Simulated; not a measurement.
ScB$_{2}$: experiment and calculation

**Experimental background.**

A printed reference work, data compilation reports, for a bulk crystal of ScB2: lattice constant a 3.146 Å; lattice constant c 3.517 Å.

The runs below are set against these values where they give the same quantity.

Computed with DFT r2SCAN, scalar-relativistic, plane waves, PAW.

Cutoff 500 eV; k points 18×18×12 on the computed 3-atom cell (Γ-centred); Gaussian smearing, width 0.10 eV; no spin polarisation.

Relaxed structure, symmetry kept:

Space group P6/mmm (No. 191). a = 3.143 Å, b = 3.143 Å, c = 3.525 Å, α = 90.00°, β = 90.00°, γ = 120.00°
```tsv
atom	site	symmetry	x	y	z
Sc	1a	6/mmm	0.0000	0.0000	0.0000
B	2d	-6m2	0.3333	0.6667	0.5000
```

| Property | Result |
| --- | --- |
| Space group | P6/mmm (No. 191) |
| Volume per atom | 10.05 Å³ |
| Generalised Kohn–Sham band gap | none (metal) |
| Density of states at the Fermi level | 0.84 states/eV per cell |
| Löwdin character within 0.5 eV of the Fermi level | Sc 3d 68 %, B 2p 28 % |
| Bulk modulus | 195 GPa |
| Its pressure derivative | 3.8 |
| Bader charges (e) | Sc (1 in the cell) 1.60, B (2 in the cell) -0.80 |

A measured lattice constant a of ScB2 is 3.146 Å (a printed reference work, data compilation); the calculated 3.143 Å misses it by -0.1 %. Against the measured lattice constant c of ScB2, 3.517 Å (a printed reference work, data compilation), the calculated 3.525 Å is off by +0.2 %. The calculation is for 0 K without zero-point motion.

Wall times with 3 atoms in the input, where recorded: r2SCAN cell relaxation, 47 s; r2SCAN fixed-volume relaxation (7 runs), 49 to 67 s each; r2SCAN single point, 57 s. They ran on one thread of Arm Neoverse V1. Launch command: `dft run input.yaml --threads 1 --pin off --max-ram 2560MiB --backend cpu --events-out ev --progress --plain --runs-dir out`. This isn't a like-for-like benchmark. The hosts were shared, so the times are rough. The program was a development build.
